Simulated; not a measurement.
# TiS2: stress in a strained cell

TiS2 is deformed so: zz strain of -3 %. What stress and forces result, by LAPW, PAW and all-electron datasets made for the crystal?

Computed with an electronic-structure code (DFT PBE, scalar-relativistic, unless a step's input says otherwise).

### 1 The structure to begin with

Symmetry: P-3m1, No. 164, trigonal system. The conventional cell has a = 3.412 Å, b = 3.412 Å, c = 5.695 Å, α = 90.00°, β = 90.00°, γ = 120.00°. Ti (site symmetry -3m) has 6 S at 2.43 Å as nearest neighbours. S (site symmetry 3m) has 3 Ti at 2.43 Å as nearest neighbours.

Coordinates:

```xyz
3
Lattice="3.4120 0.0000 0.0000 -1.7060 2.9549 0.0000 0.0000 0.0000 5.6950" Properties=species:S:1:pos:R:3 pbc="T T T"
Ti    0.0000    0.0000    0.0000
S     0.0000    1.9699    1.4238
S     1.7060    0.9850    4.2713
```

Atoms are numbered in the order of the input: Ti1, S2, S3.

### 2 After the deformation

Space group P-3m1 before, P-3m1 after.

### 3 Full-potential LAPW

Contents of input.yaml:

```yaml
crystal:
  lattice:
    - [3.4120005726, 0.0, 0.0]
    - [-1.7060002863, 2.9548791736, 0.0]
    - [0.0, 0.0, 5.52415]
  atoms:
    - { symbol: Ti, position: [0.0, 0.0, 0.0] }
    - { symbol: S, position: [0.3333333333, 0.6666666667, 0.25] }
    - { symbol: S, position: [0.6666666667, 0.3333333333, 0.75] }
kpoints:
  mp_grid: { grid: [14, 14, 7] }
  band_path:
    path:
      - [0.0, 0.0, 0.0]
      - [0.5, 0.0, 0.0]
      - [0.3333333333, 0.3333333333, 0.0]
      - [0.0, 0.0, 0.0]
      - [0.0, 0.0, 0.5]
      - [0.5, 0.0, 0.5]
      - [0.3333333333, 0.3333333333, 0.5]
      - [0.0, 0.0, 0.5]
      - [0.5, 0.0, 0.5]
    npoints: 5
scf:
  occupations: { method: fermi_dirac, width: 0.05 }
hamiltonian:
  xc: pbe
  pseudopotentials: { kind: all_electron, lapw: { basis_error: 0.001 } }
output:
  forces: true
  stress: true
  eigenvalues: true
```

Started as:

```
$ dft run input.yaml --threads 1 --pin off --max-ram 6144MiB --backend cpu --events-out ev --progress --plain --runs-dir out
```

Output, cut to the lines that bear on the results:

```text
LAPW: plane waves up to 8.201 Å⁻¹, error target 1.0e-3 eV per atom; small_component_spin mean_spin; S in spheres of 1.077 Å, 14 of its electrons in bands, Dirac shells []; Ti in spheres of 1.329 Å, 12 of its electrons in bands, Dirac shells []
[...]
Pseudopotentials: kind: all_electron
Pseudopotential: Ti, LAPW, valence charge 12, Koelling and Harmon's equation, gaussian nucleus
Pseudopotential: S, LAPW, valence charge 14, Koelling and Harmon's equation, gaussian nucleus
Functional definition: PBE
[...]
Crystal: 3 atoms, lattice volume = 55.695 Å³
Basis set: ecut = 256.2639739299865 eV, 537 PW (Γ), exchange–correlation at level 2
Bands: 24, of which v1, the nominal top of the filled ones, is band 20 counted from 1 (19 counted from 0)
Symmetry: 12 space group operations
Space group: P-3m1 (ITA 164), of the structure as read, at distance tolerance 3.8e-5 Å
k-points: 144 of 1372
[...]
SCF iter   1: F=—  HF=-44963.347622 eV  |F-HF|=—  |Δ(HF+E_count)|=         —  Δρ=5.09e-2  dr2=1.84e0  ethr=4.60e-3  ⟨swp⟩=2.0  Hψ=24958  notcnv=0
[...]
the basis was enlarged: its passes take 294.4 KiB over the memory plan, 1 of 1 planned eigensolver slots
[...]
SCF iter   9: F=-44962.519906 eV  HF=-44962.519906 eV  |F-HF|=2.04e-8  |Δ(HF+E_count)|=   8.66e-8  Δρ=2.86e-6  dr2=9.03e-9  ethr=8.02e-10  ⟨swp⟩=2.0  Hψ=9860  notcnv=0
[...]
the search or the solves at the SCF's close seem to have found levels that the self-consistency loop had missed (the run counts 1). By its estimate they hold under 1e-12 electrons; where the run keeps them, the occupations were computed again with them
NSCF: frozen V_eff on 41 k-points
SCF converged after 9 iterations
Free energy (F): -44962.519906 eV
[...]
E sigma→0 (E₀):  -44962.518298 eV
Entropy (-TS):   -0.003215 eV (-1.072 meV/atom)
Fermi energy:    9.007488 eV
[...]
--- Forces (eV/Å), atoms counted from 1 ---
  atom   1  Ti    -0.00000000     0.00000000     0.00000000
  atom   2  S      0.00000000     0.00000000     0.34624778
  atom   3  S     -0.00000000    -0.00000000    -0.34624778
[...]
--- Stress (GPa, compression-positive) ---
        2.389559       0.000000       0.000000
        0.000000       2.389559      -0.000000
        0.000000      -0.000000       5.725060
  P = ⅓ Tr σ = 3.5014 GPa (35.014 kbar)
--- Band table (eV; the first three rows and the last of 144) ---
  k-point 0: bands = ["-196.1648", "-196.1648", "-140.9375", "-140.9375", "-140.9375", "-140.9375", "-140.9332", "-140.9331", "-48.6321", "-24.8760", "-24.8275", "-24.8275", "-4.9617", "-3.0669", "3.4803", "5.9717", "5.9717", "8.9814", "8.9814", "9.1187", "9.4226", "9.4226", "9.9841", "12.5136"]
[...]
```

Run time: 30 s. Hardware: 1 thread of Intel Xeon 6975P-C (Granite Rapids), shared host; peak memory 0.66 GiB.

Read from it: pressure 3.50 GPa; no gap; largest force 0.346 eV/Å.

### 4 PAW with frozen cores

Contents of input.yaml:

```yaml
crystal:
  lattice:
    - [3.4120005726, 0.0, 0.0]
    - [-1.7060002863, 2.9548791736, 0.0]
    - [0.0, 0.0, 5.52415]
  atoms:
    - { symbol: Ti, position: [0.0, 0.0, 0.0] }
    - { symbol: S, position: [0.3333333333, 0.6666666667, 0.25] }
    - { symbol: S, position: [0.6666666667, 0.3333333333, 0.75] }
kpoints:
  mp_grid: { grid: [14, 14, 7] }
scf:
  occupations: { method: fermi_dirac, width: 0.05 }
hamiltonian:
  xc: pbe
  pseudopotentials: { kind: paw }
output:
  forces: true
  stress: true
  eigenvalues: true
  efg: { contact_densities: true }
```

Started as:

```
$ dft run input.yaml --threads 1 --pin off --max-ram 6144MiB --backend cpu --events-out ev --progress --plain --runs-dir out
```

Output:

```text
Engine: dft
Pseudopotentials: kind: paw
Pseudopotential: Ti, paw, valence charge 12, recommended cutoff 420 eV (normal)
Pseudopotential: S, paw, valence charge 6, recommended cutoff 420 eV (normal)
[... 1 set-up line as earlier in the session ...]
  parameter kappa = 0.804
  parameter beta = 0.06672455060314922
  exchange = pbe_x(kappa = kappa, mu = beta*pi^2/3)
  correlation = pbe_c(beta = beta)
Crystal: 3 atoms, lattice volume = 55.695 Å³
Basis set: ecut = 420 eV, 1099 PW (Γ), exchange–correlation on 48×48×80 points (8 copies of the dense FFT grid, shifted against one another)
Bands: 16, of which v1, the nominal top of the filled ones, is band 12 counted from 1 (11 counted from 0)
[... 2 set-up lines as earlier in the session ...]
k-points: 144 of 1372
Non-local potential: Ti, projectors of the file, l = 0: 3, l = 1: 2, l = 2: 3, l = 3: 1
Non-local potential: S, projectors of the file, l = 0: 2, l = 1: 2, l = 2: 2
PAW form: soft (Blöchl's): semilocal exchange-correlation on the pseudo side does not see the compensation charge
PAW one-centre angular grid: Ti, 590 points (default); XC on 64 Gauss nodes
PAW one-centre angular grid: S, 110 points (default); XC on 64 Gauss nodes
Initial density: superposition of atomic densities (neutral atoms: chi_scale 0, normalization atom), corrected by the library's trained network
Initial wavefunctions: pseudopotential atomic-orbital guess
Functional: x = pbe(κ = 0.804, μ = 0.2195149727645171), c = pbe(β = 0.06672455060314922)
SCF iter   1: F=—  HF=-4307.633337 eV  |F-HF|=—  |Δ(HF+E_count)|=         —  Δρ=3.89e-3  dr2=1.43e-2  ethr=1.77e-3  ⟨swp⟩=5.0  Hψ=12582  notcnv=0
preconditioner: auto → Kerker (q_TF=auto, 2.371 Å⁻¹)  [metal: Δε(μ)=0.024 eV  Ē_g=7.138 eV  σ=0.050 eV  W_gap=0.12  n_scr=10 (ndim 8)  ℏωp=19.9 eV  f_vac=0.007  D(μ)=0.32/eV (n_scr^D=0)]
SCF iter   2: F=—  HF=-4307.631558 eV  |F-HF|=—  |Δ(HF+E_count)|=   1.78e-3  Δρ=1.89e-3  dr2=3.60e-3  ethr=5.97e-5  ⟨swp⟩=1.3  Hψ=3505  notcnv=0
SCF iter   3: F=—  HF=-4307.631408 eV  |F-HF|=—  |Δ(HF+E_count)|=   1.50e-4  Δρ=2.39e-4  dr2=8.91e-5  ethr=1.50e-5  ⟨swp⟩=2.0  Hψ=2536  notcnv=0
SCF iter   4: F=—  HF=-4307.631416 eV  |F-HF|=—  |Δ(HF+E_count)|=   8.79e-6  Δρ=7.99e-5  dr2=5.33e-6  ethr=3.71e-7  ⟨swp⟩=2.2  Hψ=3145  notcnv=0
SCF iter   5: F=—  HF=-4307.631418 eV  |F-HF|=—  |Δ(HF+E_count)|=   1.12e-6  Δρ=2.21e-5  dr2=6.29e-7  ethr=2.22e-8  ⟨swp⟩=2.0  Hψ=3148  notcnv=0
SCF iter   6: F=-4307.631418 eV  HF=-4307.631418 eV  |F-HF|=2.73e-9  |Δ(HF+E_count)|=   2.41e-7  Δρ=5.55e-6  dr2=3.64e-8  ethr=4.17e-10  ⟨swp⟩=4.8  Hψ=7885  notcnv=0
SCF 1 converged in 6 iterations: F = -4307.631418 eV  dr2 = 3.64e-8
SCF converged after 6 iterations
Free energy (F): -4307.631418 eV
Harris-Foulkes:  -4307.631418 eV  (|F-HF|=2.73e-9)
Internal energy: -4307.628205 eV  (E = F + TS)
E sigma→0 (E₀):  -4307.629811 eV
Entropy (-TS):   -0.003213 eV (-1.071 meV/atom)
Fermi energy:    8.269659 eV
--- Per-component energies (eV) ---
  E_band       = -205.721378
  E_kinetic    = 486.952083
  E_local      = -1526.666811  (includes V_loc(G=0)·N_el)
  E_nonlocal   = 62.789709
  E_hartree    = 624.260245
  E_xc         = -293.049245
  E_vxc        = -298.624865  (∫ρ·V_xc dr)
  E_paw        = -2246.939336  (= ΣΔE_a)
  E_vpaw       = -178.695660  (= ΣTr[D̂ρ^β])
  E_aug_tail   = 0.000139  (compensation charges beyond the density's cutoff)
  E_ewald      = -1414.974989
  E_smearing   = -0.003213  (= −TS)
  E_closure    = -0.000000  (closes the sum)
  Σ components = -4307.631418   (vs F -4307.631418, Δ=0.00e0)
--- Forces (eV/Å), atoms counted from 1 ---
  atom   1  Ti     0.00000000    -0.00000000     0.00000000
  atom   2  S      0.00000000    -0.00000000     0.34512454
  atom   3  S      0.00000000     0.00000000    -0.34512454
  max |Σ_I F_I| component: 1.11e-16 eV/Å
--- Stress (GPa, compression-positive) ---
        2.380200       0.000000       0.000000
        0.000000       2.380200      -0.000000
        0.000000      -0.000000       5.706217
  P = ⅓ Tr σ = 3.4889 GPa (34.889 kbar)
--- PAW observables at the nuclei: V_zz in 10²¹ V/m², potentials from the cell's mean, atoms counted from 1 ---
  atom   1  Ti V_zz =    -1.833963   η = 0.0000   by run symmetry: allowed
            electrostatic potential = -2525.570059 V   contact ρ = 56786.563202 e/Å³
  atom   2  S  V_zz =    -0.798300   η = 0.0000   by run symmetry: allowed
            electrostatic potential = -1634.319976 V   contact ρ = 19769.536733 e/Å³
  atom   3  S  V_zz =    -0.798300   η = 0.0000   by run symmetry: allowed
            electrostatic potential = -1634.319976 V   contact ρ = 19769.536733 e/Å³
--- Band table (eV; the first three rows and the last of 144) ---
  k-point 0: bands = ["-49.3681", "-25.6104", "-25.5625", "-25.5625", "-5.7017", "-3.8050", "2.7423", "5.2324", "5.2324", "8.2431", "8.2431", "8.3806", "8.6841", "8.6841", "9.2465", "11.7761"]
  k-point 1: bands = ["-49.3681", "-25.6104", "-25.5625", "-25.5625", "-5.6448", "-3.9161", "2.9609", "5.2423", "5.2423", "7.8520", "8.2010", "8.2010", "8.6804", "8.6804", "9.4952", "11.8449"]
  k-point 2: bands = ["-49.3681", "-25.6105", "-25.5625", "-25.5625", "-5.4887", "-4.1870", "3.5464", "5.2649", "5.2649", "6.8982", "8.1107", "8.1107", "8.6704", "8.6704", "9.7364", "12.0005"]
  k-point 143: bands = ["-49.3545", "-25.6644", "-25.6438", "-25.5808", "-3.7842", "-3.7173", "3.5652", "3.7007", "4.4398", "5.1876", "5.9947", "6.1214", "9.2779", "9.7291", "9.7866", "11.7509"]
```

Run time: 4 s. Hardware: 1 thread of Intel Xeon 6975P-C (Granite Rapids), shared host; peak memory 0.48 GiB.

This run gives: pressure 3.49 GPa; no gap; largest force 0.345 eV/Å; Vzz Ti1 -1.83 (η = 0.00), S2 -0.80 (η = 0.00) (10²¹ V/m²).

### 5 Datasets made for this crystal

input.yaml, as its differences from that of step 4:

```diff
@@ -15,3 +15,3 @@
   xc: pbe
-  pseudopotentials: { kind: paw }
+  pseudopotentials: { kind: all_electron, datasets: crystal }
 output:
```

Started as:

```
$ dft run input.yaml --threads 1 --pin off --max-ram 6144MiB --backend cpu --events-out ev --progress --plain --runs-dir out
```

Output:

```text
hamiltonian.pseudopotentials.datasets: crystal makes datasets for this crystal and solves the spheres of its atoms anew in each pass: cutoff 320.0 eV, the density's 1280.0 eV; for an error of 0.50 meV an atom under PBE, 1.5 meV for the cell; an energy difference from a run of another recipe may be off by several times the error for the cell, under r2SCAN by more, where some 0.1 meV an atom stays at smaller errors; S in spheres of 1.132 Å, 6 of its electrons in bands; Ti in spheres of 1.270 Å, 4 of its electrons in bands, 8 on its site; only band paths and densities of states list, in semicore columns, the levels of the semicore shells that are solved separately: 3s of Ti, 3p of Ti
[... 2 set-up lines as earlier in the session ...]
Pseudopotential: Ti, paw, valence charge 12, recommended cutoff 320 eV (normal), Koelling and Harmon's equation, gaussian nucleus
Pseudopotential: S, paw, valence charge 6, recommended cutoff 320 eV (normal), Koelling and Harmon's equation, gaussian nucleus
[... 5 set-up lines as earlier in the session ...]
Crystal: 3 atoms, lattice volume = 55.695 Å³
Basis set: ecut = 320 eV, 713 PW (Γ), exchange–correlation on 40×40×72 points (8 copies of the dense FFT grid, shifted against one another)
Bands: 12, of which v1, the nominal top of the filled ones, is band 8 counted from 1 (7 counted from 0)
[... 2 set-up lines as earlier in the session ...]
k-points: 144 of 1372
Non-local potential: Ti, projectors of the file, l = 0: 1, l = 1: 1, l = 2: 2
Non-local potential: S, projectors of the file, l = 0: 1, l = 1: 1, l = 2: 2
[... 1 set-up line as earlier in the session ...]
PAW one-centre angular grid: Ti, 590 points (default); XC on its mesh's 1925 points in the sphere
PAW one-centre angular grid: S, 110 points (default); XC on its mesh's 1925 points in the sphere
Initial density: superposition of atomic densities (neutral atoms: chi_scale 0, normalization atom)
[... 2 set-up lines as earlier in the session ...]
iter 1 solved again at ethr=2.19e-2 eV; its pass at ethr=1.00e-1 eV (dr2=3.50e0 eV) is discarded
SCF iter   1: F=—  HF=-44963.383108 eV  |F-HF|=—  |Δ(HF+E_count)|=         —  Δρ=7.38e-2  dr2=3.81e0  ethr=2.19e-2  ⟨swp⟩=2.0  Hψ=9801  notcnv=0
preconditioner: auto → none  [insulator: Δε(μ)=0.793 eV  Ē_g=7.985 eV  σ=0.050 eV  W_gap=1.00  n_scr=8 (ndim 8)  ℏωp=19.9 eV  f_vac=0.000  D(μ)=0.00/eV (n_scr^D=0)  ε∞_Penn≈7.2]
SCF iter   2: F=—  HF=-44963.958167 eV  |F-HF|=—  |Δ(HF+E_count)|=   5.75e-1  Δρ=1.29e-1  dr2=1.72e1  ethr=2.19e-2  ⟨swp⟩=4.0  Hψ=5758  notcnv=1  recentre
SCF iter   3: F=—  HF=-44962.902134 eV  |F-HF|=—  |Δ(HF+E_count)|=    1.06e0  Δρ=5.55e-2  dr2=2.44e0  ethr=2.19e-2  ⟨swp⟩=4.1  Hψ=5070  notcnv=0  defer=4
SCF iter   4: F=—  HF=-44962.521660 eV  |F-HF|=—  |Δ(HF+E_count)|=   3.80e-1  Δρ=1.86e-2  dr2=3.06e-1  ethr=1.53e-2  ⟨swp⟩=2.1  Hψ=3475  notcnv=0
SCF iter   5: F=—  HF=-44962.569972 eV  |F-HF|=—  |Δ(HF+E_count)|=   4.83e-2  Δρ=2.05e-2  dr2=4.05e-1  ethr=1.91e-3  ⟨swp⟩=3.5  Hψ=5735  notcnv=0  defer=7
SCF iter   6: F=—  HF=-44962.534096 eV  |F-HF|=—  |Δ(HF+E_count)|=   3.59e-2  Δρ=1.18e-2  dr2=1.32e-1  ethr=1.91e-3  ⟨swp⟩=2.0  Hψ=3457  notcnv=0
iter 7 solved again at ethr=6.40e-5 eV; its pass at ethr=8.27e-4 eV (dr2=1.02e-2 eV) is discarded
SCF iter   7: F=—  HF=-44962.521894 eV  |F-HF|=—  |Δ(HF+E_count)|=   1.22e-2  Δρ=3.39e-3  dr2=1.05e-2  ethr=6.40e-5  ⟨swp⟩=2.1  Hψ=6917  notcnv=0
SCF iter   8: F=—  HF=-44962.520742 eV  |F-HF|=—  |Δ(HF+E_count)|=   1.15e-3  Δρ=1.09e-3  dr2=1.16e-3  ethr=6.40e-5  ⟨swp⟩=2.3  Hψ=3396  notcnv=0  defer=13
SCF iter   9: F=—  HF=-44962.520744 eV  |F-HF|=—  |Δ(HF+E_count)|=   1.86e-6  Δρ=2.37e-4  dr2=3.47e-5  ethr=7.28e-6  ⟨swp⟩=3.9  Hψ=4413  notcnv=0  defer=5
SCF iter  10: F=—  HF=-44962.520743 eV  |F-HF|=—  |Δ(HF+E_count)|=   1.14e-6  Δρ=2.80e-5  dr2=7.43e-7  ethr=2.17e-7  ⟨swp⟩=3.2  Hψ=3662  notcnv=0  defer=2
SCF iter  11: F=—  HF=-44962.520743 eV  |F-HF|=—  |Δ(HF+E_count)|=   5.85e-8  Δρ=2.03e-5  dr2=4.05e-7  ethr=4.64e-9  ⟨swp⟩=3.2  Hψ=3762  notcnv=0  defer=1
SCF iter  12: F=-44962.520743 eV  HF=-44962.520743 eV  |F-HF|=3.10e-9  |Δ(HF+E_count)|=   5.01e-8  Δρ=3.04e-6  dr2=4.52e-9  ethr=2.53e-9  ⟨swp⟩=2.1  Hψ=2953  notcnv=0  defer=1
SCF 1 converged in 12 iterations: F = -44962.520741 eV  dr2 = 4.52e-9
  Residual-converged pass: ⟨swp⟩=4.8  Hψ=5329  notcnv=0  max |occ|·‖R‖ = 6.4e-6 eV (tolerance 6.5e-6 eV)  dr2=6.28e-9  dr2_onsite=3.98e-9  max |Δocc| = 6.5e-9
SCF converged after 12 iterations
Free energy (F): -44962.520741 eV
Harris-Foulkes:  -44962.520741 eV  (|F-HF|=3.10e-9)
Internal energy: -44962.517525 eV  (E = F + TS)
E sigma→0 (E₀):  -44962.519133 eV
Entropy (-TS):   -0.003216 eV (-1.072 meV/atom)
Past the cutoff: the bands carry plane waves up to 1.75 times it, of which those up to 1.5 times it add -0.000150 eV an atom, each by itself; the spheres take 0.000060 eV an atom off the energy for waves past 1.75 times it
By the cutoff:   a pressure is off by up to 0.005 GPa (1.2 times the spheres' own share and the shells' term, over an atom's volume, and 0.004 GPa: a bound that held against runs at twice the plane waves)
Past the cutoffs: a stress includes 0.0023 GPa for waves and charges beyond them, in addition to the slope of what the spheres take
In the spheres:  the bands' charges fall short by 1.9e-7 e at most (sound up to 1e-3), those of shells solved beside the bands by 2.1e-6 e (sound up to 5e-4)
Fermi energy:    9.007443 eV
--- Per-component energies (eV) ---
  The terms above E_closure are by the made datasets' own strengths, without shells solved beside the bands.
--- Forces (eV/Å), atoms counted from 1 ---
  atom   1  Ti     0.00000000    -0.00000000     0.00000000
  atom   2  S      0.00000000    -0.00000000     0.34650133
  atom   3  S     -0.00000000     0.00000000    -0.34650133
  max |Σ_I F_I| component: 2.62e-31 eV/Å
--- Stress (GPa, compression-positive) ---
        2.387396       0.000000       0.000000
        0.000000       2.387396      -0.000000
        0.000000      -0.000000       5.723085
  P = ⅓ Tr σ = 3.4993 GPa (34.993 kbar)
  It holds what live shells' own plane waves past their cutoff add
--- PAW observables at the nuclei: V_zz in 10²¹ V/m², potentials from the cell's mean, atoms counted from 1 ---
  atom   1  Ti V_zz =    -1.809424   η = 0.0000   by run symmetry: allowed
            electrostatic potential = -2525.425851 V   contact ρ = 56834.023647 e/Å³
  atom   2  S  V_zz =    -0.800336   η = 0.0000   by run symmetry: allowed
            electrostatic potential = -1634.164945 V   contact ρ = 19787.632542 e/Å³
  atom   3  S  V_zz =    -0.800336   η = 0.0000   by run symmetry: allowed
            electrostatic potential = -1634.164945 V   contact ρ = 19787.632542 e/Å³
--- Band table (eV; the first three rows and the last of 144) ---
  k-point 0: bands = ["-4.9617", "-3.0668", "3.4803", "5.9717", "5.9717", "8.9814", "8.9814", "9.1187", "9.4225", "9.4225", "9.9840"]
  k-point 1: bands = ["-4.9048", "-3.1779", "3.6989", "5.9815", "5.9815", "8.5905", "8.9393", "8.9393", "9.4188", "9.4188", "10.2322"]
  k-point 2: bands = ["-4.7486", "-3.4488", "4.2841", "6.0042", "6.0042", "7.6371", "8.8490", "8.8490", "9.4088", "9.4088", "10.4728"]
  k-point 143: bands = ["-3.0457", "-2.9788", "4.3039", "4.4392", "5.1785", "5.9261", "6.7323", "6.8589", "10.0160", "10.4673", "10.5248"]
```

Run time: 17 s. Hardware: 1 thread of Intel Xeon 6975P-C (Granite Rapids), shared host; peak memory 0.86 GiB.

Result: pressure 3.50 GPa; no gap; largest force 0.347 eV/Å; Vzz Ti1 -1.81 (η = 0.00), S2 -0.80 (η = 0.00) (10²¹ V/m²).

### 6 Side by side

Stress (GPa, compression positive):

```
          method    xx    yy    zz    yz    xz    xy
            LAPW  2.39  2.39  5.73  0.00  0.00  0.00
             PAW  2.38  2.38  5.71  0.00  0.00  0.00
crystal datasets  2.39  2.39  5.72  0.00  0.00  0.00
```

Forces (eV/Å):

```
atom  LAPW x  LAPW y  LAPW z  PAW x  PAW y   PAW z  crystal datasets x  crystal datasets y  crystal datasets z
 Ti1   0.000   0.000   0.000  0.000  0.000   0.000               0.000               0.000               0.000
  S2   0.000   0.000   0.346  0.000  0.000   0.345               0.000               0.000               0.347
  S3   0.000   0.000  -0.346  0.000  0.000  -0.345               0.000               0.000              -0.347
```

```
          method  pressure (GPa)  largest force (eV/Å)  Vzz Ti1 (10²¹ V/m²)  Vzz S2 (10²¹ V/m²)  SCF cycles, all passes
            LAPW            3.50                 0.346                    –                   –                       9
             PAW            3.49                 0.345                -1.83               -0.80                       6
crystal datasets            3.50                 0.347                -1.81               -0.80                      12
```

### 7 What came out

```
                                 quantity                                           value
                                 pressure  LAPW 3.50, PAW 3.49, crystal datasets 3.50 GPa
largest shear or deviatoric stress (LAPW)                                        2.22 GPa
```

In words: The largest part of the stress beyond the pressure is 2.22 GPa in size, in the zz component; the atoms are carried along and not relaxed. No run of the undeformed cell stands beside it, so the pressure holds what the given cell had before the change. PAW: stress within 0.02 GPa of LAPW, forces within 1 meV/Å. Crystal datasets: stress within 0.01 GPa of LAPW, forces within 1 meV/Å.
